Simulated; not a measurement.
# CrCuSe2: the effect of functional

Crystal: CrCuSe2.

```
Se Cu Cr
1.0
     1.82566    1.05405    6.41333
    -1.82566    1.05405    6.41333
     0.00000   -2.10810    6.41333
Se Cu Cr
2 1 1
Direct
  0.26100 0.26100 0.26100
  0.73900 0.73900 0.73900
  0.85600 0.85600 0.85600
  0.00000 0.00000 0.00000
```

The cell isn't the ideal one: volume scaled by 0.98.

Alike in all runs:

* Program: an electronic-structure code
* Task: single point
* Potentials or basis: built-in PAW
* k mesh: 9 × 9 × 9
* Occupations: fermi-dirac, width 0.05 eV
* Spin: collinear spin, ferromagnetic start
* Starting moments: [0.0, 0.0, 0.6, 3.0] μB

| functional | cutoff | gap on the mesh (eV) | pressure (GPa) | moment (μB) | largest force (eV/Å) |
| --- | --- | --- | --- | --- | --- |
| LDA | 420 eV (not typed: the program's choice for these potentials) | none | -4.4 | 2.98 | 0.81 |
| PBEsol | 420 eV (not typed: the program's choice for these potentials) | 0.10 | -1.0 | 3.00 | 0.80 |
| r2SCAN | 500 eV (not typed: the program's choice for these potentials) | ? | ? | ? | ? |

Question: What does the run with functional r2SCAN give?

Answer: gap on the mesh 0.27 eV; pressure 2.8 GPa; moment 3.00 μB; largest force 0.95 eV/Å.

Caveats: only a ferromagnetic start was run, and an antiferromagnetic order may lie lower in energy; the PAW data sets come from PBE, with cores solved anew for the run's functional, which leaves a small shift of forces and pressure; odd divisions of the mesh miss points on the zone boundary, where band edges often lie, so the gap on the mesh can be too wide (some runs); the magnetic or orbital state may not be the lowest (some runs).

A k mesh can miss the band edges.

A gap of «none» marks a metal or a gap under the smearing width.

Runs at the PBE level aren't shown here.

Wall times with 4 atoms in the input: LDA single point, 43 s; PBEsol single point, 70 s; r2SCAN single point, 2.4 min. They ran on 2 threads of AMD EPYC 7R43 (Zen 3). Launch command: `dft run input.yaml --threads 2 --pin off --max-ram 5632MiB --backend cpu --events-out ev --progress --plain --runs-dir out`. Each time covers all that its run computed. The hosts were shared with other jobs. The program was a development build.
